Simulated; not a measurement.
A plane-wave DFT run (scalar-relativistic PAW potentials unless the input names others): input and command.

```yaml
crystal:
  lattice:
    - [2.7861568203, 0.0, 0.0]
    - [-1.3930784101, 2.4128825853, 0.0]
    - [0.0, 0.0, 19.0995500708]
  atoms:
    - { symbol: Pt, position: [0.6666666667, 0.3333333333, 0.2617862715] }
    - { symbol: Pt, position: [0.3333333333, 0.6666666667, 0.3808931357] }
    - { symbol: Pt, position: [0.0, 0.0, 0.5] }
    - { symbol: Pt, position: [0.6666666667, 0.3333333333, 0.6191068643] }
    - { symbol: Pt, position: [0.3333333333, 0.6666666667, 0.7382137285] }
basis:
  ecutwfc: 500
kpoints:
  mp_grid: { grid: [15, 15, 1] }
hamiltonian:
  xc: r2scan
  hubbard: { sites: [{ species: Pt, l: f, u_eff: 4.0 }] }
scf:
  occupations: { method: gaussian, width: 0.1 }
  max_iter: 60
output:
  forces: true
  eigenvalues: true
  stress: true
efield:
  axis: 3
  dipole_correction: true
  ramp_width: 0.04
```

```bash
dft run input.yaml --threads 1 --pin off --max-ram 2560MiB --backend cpu --events-out ev --progress --plain --runs-dir out
```

Q: Will this input run?

A: The program refuses it, because of a U on a shell that isn't there (hamiltonian.hubbard: not typed → {"sites": [{"species": "Pt", "l": "f", "u_eff": 4.0}]}). Without that key it is accepted.

Abridged log:
```
Error: inconsistent input (hamiltonian.hubbard.sites[].l, hamiltonian.hubbard.sites[].shell): hamiltonian.hubbard: the Pt pseudopotential carries no l=3 pseudo-atomic shell — pick an l its table provides
```

Cost: 1 run of about 0.0052 core-minutes, on Intel Xeon Processor @ 2.70GHz (shared hosts).